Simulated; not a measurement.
## Deforming Mg$_{2}$Si

```
CELL_PARAMETERS angstrom
0.00000 3.19500 3.19500
3.19500 0.00000 3.19500
3.19500 3.19500 0.00000
ATOMIC_POSITIONS crystal
Mg 0.25000 0.25000 0.25000
Mg 0.75000 0.75000 0.75000
Si 0.00000 0.00000 0.00000
```

Atoms are numbered in the order listed.

Conventional cell: a = 6.390 Å, b = 6.390 Å, c = 6.390 Å, α = 90.00°, β = 90.00°, γ = 90.00°. Around Mg (atom 1) lie 4 Si at 2.77 Å. Si (atom 3) is surrounded by 8 Mg at 2.77 Å.

The geometry is COD entry 9009039, unchecked; take it as a test cell. It differs from other determinations.

These are results of DFT, LDA, all-electron PAW with datasets made for the crystal, scalar-relativistic, not measurements.

Sampling and basis: a Γ-centred 11×11×11 k mesh, Fermi–Dirac smearing of 0.05 eV, cutoff 140 eV (chosen by the program for this cell), no spin polarisation.

The unchanged cell is at -3.20 GPa.

Semilocal functionals give too small gaps.

x, y and z are the Cartesian axes of the cell as listed; fractional coordinates follow a strain, and an engineering shear is twice the off-diagonal strain component.

Vzz stands for the principal value of largest size of the field-gradient tensor, whatever its axis.

(1) One change gave: energy change +3 meV/atom; stress change (xx, yy, zz, yz, xz, xy) 0.07, 0.07, 0.07, -0.80, -0.80, -0.80 GPa, compression positive; change of the force on Mg2 (0.014, 0.014, 0.014) eV/Å; Vzz in 10²¹ V/m²: Mg1 0 → 0.22 (η = 0.00), Si3 0 → 0.80 (η = 0.00). Which change was it?
A. equal xy, yz and zx engineering shear strains of -1 %
B. equal xy, yz and zx engineering shear strains of +1 %
C. equal xy, yz and zx engineering shear strains of +2 %
D. equal xy, yz and zx engineering shear strains of -2 %

Answers

(1) C. For equal xy, yz and zx engineering shear strains of -2 %: energy change +3 meV/atom; stress change (xx, yy, zz, yz, xz, xy) 0.08, 0.08, 0.08, 0.87, 0.87, 0.87 GPa, compression positive; change of the force on Mg1 (0.029, 0.029, 0.029) eV/Å; Vzz in 10²¹ V/m²: Mg1 0 → -0.23 (η = 0.00), Si3 0 → -0.80 (η = 0.00). For equal xy, yz and zx engineering shear strains of -1 %: energy change under 1 meV/atom; stress change (xx, yy, zz, yz, xz, xy) 0.02, 0.02, 0.02, 0.43, 0.43, 0.43 GPa, compression positive; change of the force on Mg1 (0.012, 0.012, 0.012) eV/Å; Vzz in 10²¹ V/m²: Mg1 0 → -0.11 (η = 0.00), Si3 0 → -0.40 (η = 0.00). For equal xy, yz and zx engineering shear strains of +1 %: energy change under 1 meV/atom; stress change (xx, yy, zz, yz, xz, xy) 0.02, 0.02, 0.02, -0.41, -0.41, -0.41 GPa, compression positive; Vzz in 10²¹ V/m²: Mg1 0 → 0.11 (η = 0.00), Si3 0 → 0.40 (η = 0.00).

Run times: 5 timed runs behind this (inputs of 3 atoms) took 4.1 to 20 s of wall time each (median 4.4 s), on one thread of Intel Xeon 6975P-C (Granite Rapids) or Intel Xeon at 2.5 GHz (Skylake/Cascade Lake). Launch command: `dft run input.yaml --threads 1 --pin off --max-ram 4096MiB --backend cpu --events-out ev --progress --plain --runs-dir out`. The hosts were shared, so the times are rough. The program was a development build.
